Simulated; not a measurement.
An input and the part of its output that reports the observables at the nuclei.

The cell is a computed structure from the Materials Project (it need not be an observed phase), atoms as given.

```yaml
crystal:
  lattice:
    - [0.0, 5.435476, 7.506786]
    - [2.302996, 0.0, 7.506786]
    - [2.302996, 5.435476, 0.0]
  atoms:
    - { symbol: Cu, position: [0.448288, 0.448288, 0.051712] }
    - { symbol: Cu, position: [0.051712, 0.051712, 0.448288] }
    - { symbol: Cu, position: [0.801712, 0.801712, 0.198288] }
    - { symbol: Cu, position: [0.198288, 0.198288, 0.801712] }
    - { symbol: S, position: [0.75, 0.75, 0.75] }
    - { symbol: S, position: [0.5, 0.5, 0.5] }
    - { symbol: O, position: [0.702573, 0.915617, 0.953978] }
    - { symbol: O, position: [0.427832, 0.953978, 0.915617] }
    - { symbol: O, position: [0.953978, 0.427832, 0.702573] }
    - { symbol: O, position: [0.915617, 0.702573, 0.427832] }
    - { symbol: O, position: [0.547427, 0.334383, 0.296022] }
    - { symbol: O, position: [0.822168, 0.296022, 0.334383] }
    - { symbol: O, position: [0.334383, 0.547427, 0.822168] }
    - { symbol: O, position: [0.296022, 0.822168, 0.547427] }
kpoints:
  mp_grid: { grid: [6, 6, 6] }
scf:
  occupations: { method: fermi_dirac, width: 0.02 }
hamiltonian:
  xc: r2scan
  pseudopotentials: { kind: paw }
output:
  forces: true
  stress: true
  populations: true
  efg:
    quadrupole_moments_barn: { Cu: -0.22, S: -0.0694, O: -0.02558 }
    contact_densities: true
```

```sh
dft run input.yaml --threads 1 --pin off --max-ram 2560MiB --backend cpu --events-out ev --progress --plain --runs-dir out
```

Of the output, the block on the nuclei alone is shown; the set-up, the SCF iterations, energies, forces and stress are cut. One atom of each set with nearly equal values is shown.

```
--- PAW observables at the nuclei: V_zz in 10²¹ V/m², potentials from the cell's mean, atoms counted from 1 ---
  atom   1  Cu V_zz =    -5.600977   η = 0.3098   by run symmetry: allowed   C_q = +29.7948 MHz
            electrostatic potential = -3754.027009 V   contact ρ = 147405.156517 e/Å³
  atom   5  S  V_zz =    -1.295122   η = 0.3894   by run symmetry: allowed   C_q = +2.1733 MHz
            electrostatic potential = -1623.531395 V   contact ρ = 19725.635484 e/Å³
  atom   7  O  V_zz =   +14.686317   η = 0.3070   by run symmetry: allowed   C_q = -9.0838 MHz
            electrostatic potential = -619.603468 V   contact ρ = 2152.608267 e/Å³
```

The run took 2.2 min of wall time (2.2 min of CPU time) and 1.1 GiB at its peak, on 1 thread of Arm Neoverse V1 (aarch64; 8 cores open to the job, memory cap 2.5 GiB, no GPU), a shared host with a load of 0.5 a core.

At this cell the principal stresses reach 5 GPa in size with r2SCAN, which can matter for small gradients. The largest force is 0.4 eV/Å, so the atoms aren't at the calculated equilibrium and relaxing them would move these values. Semilocal functionals underestimate gradients at Cu(I) with two or three neighbours, in Cu₂O by a fifth to nearly a half.
